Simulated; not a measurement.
Runs of the program on MnRh. Symmetry: Pm-3m, No. 221, cubic system. The conventional cell has a = 3.044 Å, b = 3.044 Å, c = 3.044 Å, α = 90.00°, β = 90.00°, γ = 90.00°. Around Rh (site symmetry m-3m) lie 8 Mn at 2.64 Å. Around Mn (site symmetry m-3m) lie 8 Rh at 2.64 Å.

```csv
task,level,potentials or basis,spin,k mesh,cutoff (eV),basis error allowed,pressure (GPa),moment (μB),V0 of scaled cells (Å³/atom),B0 (GPa)
band structure,PBEsol,"all-electron LAPW, relativistic spinors","non-collinear, ferromagnetic start, SOC",7 × 7 × 7,277,0.001 eV/atom,-10.2,4.06,-,-
equation of state,PBEsol,"all-electron LAPW, scalar-relativistic","collinear, ferromagnetic start",9 × 9 × 9,-,0.0005 eV/atom,-,-,13.33,208
band structure,PBEsol,"all-electron LAPW, inner shells corrected to Dirac's equation","collinear, ferromagnetic start",9 × 9 × 9,277,0.001 eV/atom,-10.2,4.08,-,-
band structure,LDA,"all-electron LAPW, scalar-relativistic","collinear, ferromagnetic start",9 × 9 × 9,277,0.001 eV/atom,(c),4.06,-,-
band structure,PBEsol,"all-electron LAPW, non-relativistic","collinear, ferromagnetic start",9 × 9 × 9,277,0.001 eV/atom,-4.2,4.10,-,-
band structure,PBEsol,"all-electron LAPW, scalar-relativistic","collinear, ferromagnetic start",7 × 7 × 7,277,0.001 eV/atom,-10.2,(a),-,-
equation of state,r2SCAN,"all-electron LAPW, scalar-relativistic","collinear, ferromagnetic start",9 × 9 × 9,-,0.001 eV/atom,-,-,13.80,187
band structure,PBEsol,all-electron PAW datasets made for the crystal,"collinear, ferromagnetic start",9 × 9 × 9,280,-,-10.2,4.08,-,-
equation of state,PBEsol,"all-electron LAPW, scalar-relativistic","collinear, ferromagnetic start",9 × 9 × 9,-,0.001 eV/atom,-,-,13.33,208
single point,PBEsol,"all-electron LAPW, scalar-relativistic","collinear, ferromagnetic start",9 × 9 × 9,277,0.001 eV/atom,-10.2,4.08,-,-
band structure,r2SCAN,"all-electron LAPW, scalar-relativistic","collinear, ferromagnetic start",9 × 9 × 9,277,0.001 eV/atom,-3.7,(b),-,-
```

Alike in all rows: cell as given; smearing fermi-dirac 0.05 eV.

Fill in the values left out.

(a) 4.07; (b) 4.14; (c) -16.5.

Caveats: the k mesh is thin for a metal, which can move the energy by tens of meV per atom (some runs); the magnetic state may not be the lowest (some runs); relativity is left out, which matters for the heavier elements (some runs).

Not every run made on this cell is shown here.

Wall times with 2 atoms in the input: LDA band structure, 5.6 s; PBEsol single point, 7.4 s; PBEsol band structure (4 runs), 13 to 15 s each; r2SCAN band structure, 20 s; PBEsol equation of state (2 runs), 59 to 96 s each; PBEsol band structure with spin-orbit coupling, 1.9 min; r2SCAN equation of state, 3.8 min. They ran on 2 threads of various AMD EPYC, Arm Neoverse and Intel Xeon processors. Each time covers all that its run computed. The hosts were shared with other jobs. The program was a development build.
